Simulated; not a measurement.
The system is TiPd.

```xyz
2
Lattice="3.1800 0.0000 0.0000 0.0000 3.1800 0.0000 0.0000 0.0000 3.1800" Properties=species:S:1:pos:R:3 pbc="T T T"
Pd    0.0000    0.0000    0.0000
Ti    1.5900    1.5900    1.5900
```

Program: an electronic-structure code. Alike in all runs: potentials or basis all-electron LAPW, scalar-relativistic; no spin polarisation; cell as given; k mesh 8 × 8 × 8; basis error allowed 0.001 eV/atom.

Problem. Order these runs on this cell by their pressure, lowest first.
A. level LDA; cutoff (eV) 253; smearing fermi-dirac 0.05 eV
B. level PBE; cutoff (eV) 253; smearing gaussian 0.027 eV
C. level RPBE; cutoff (eV) 254; smearing fermi-dirac 0.05 eV

Solution. A (-11.5 GPa), B (-0.5 GPa), C (3.2 GPa).

Cost: 3 timed runs behind this (inputs of 2 atoms) took 19 to 25 s of wall time each, on one thread of Intel Xeon at 2.5 GHz (Skylake/Cascade Lake). The hosts were shared, so the times are rough. The program was a development build.
